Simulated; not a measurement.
Input and command of a plane-wave DFT calculation:

```yaml
crystal:
  lattice:
    - [-3.4212763408, 3.4212763408, 3.7310619889]
    - [3.4212763408, -3.4212763408, 3.7310619889]
    - [3.4212763408, 3.4212763408, -3.7310619889]
  atoms:
    - { symbol: Ba, position: [0.2438442905, 0.2438442905, -0.0123114189] }
    - { symbol: Ba, position: [0.7561557095, 0.7561557095, 0.0123114189] }
    - { symbol: Mg, position: [0.871643177, 0.371643177, 0.243286354] }
    - { symbol: Mg, position: [0.128356823, 0.628356823, 0.756713646] }
    - { symbol: Mg, position: [0.3917446924, 0.1484583384, 0.5] }
    - { symbol: Mg, position: [0.6082553076, 0.8515416616, 0.5] }
    - { symbol: "N", position: [0.3321998619, 0.8321998619, 0.1643997238] }
    - { symbol: "N", position: [0.6678001381, 0.1678001381, 0.8356002762] }
    - { symbol: "N", position: [0.8254364705, 0.6610367467, 0.5] }
    - { symbol: "N", position: [0.1745635295, 0.3389632533, 0.5] }
basis:
  ecutwfc: 420
kpoints:
  mp_grid: { grid: [6, 6, 6] }
hamiltonian:
  xc: pbesol
scf:
  occupations: { method: gaussian, width: 0.05 }
output:
  forces: true
  stress: true
  eigenvalues: true
relax:
  adjacent_minimum: "off"
  f_tol: 0.008
  max_steps: 80
  cell: { stress_tol: 0.08 }
```

```bash
dft run input.yaml --threads 2 --pin off --max-ram 5120MiB --backend cpu --events-out ev --progress --plain --runs-dir out
```

Processor: AMD EPYC 9R45 96-Core Processor (Zen 5), 2 threads, on a host shared with other jobs.

Problem. How long does it run, and how much memory does it take?

Solution. About 98 s on 2 threads of AMD EPYC 9R45 96-Core Processor (Zen 5), on a shared host, peak memory 0.83 GiB. It solves 50 bands at 68 k points (the mesh reduced by the symmetry that the task leaves, which can be less than the crystal's) with about 3061 plane waves (on the last cell), in 90 SCF iterations over 14 ionic steps.
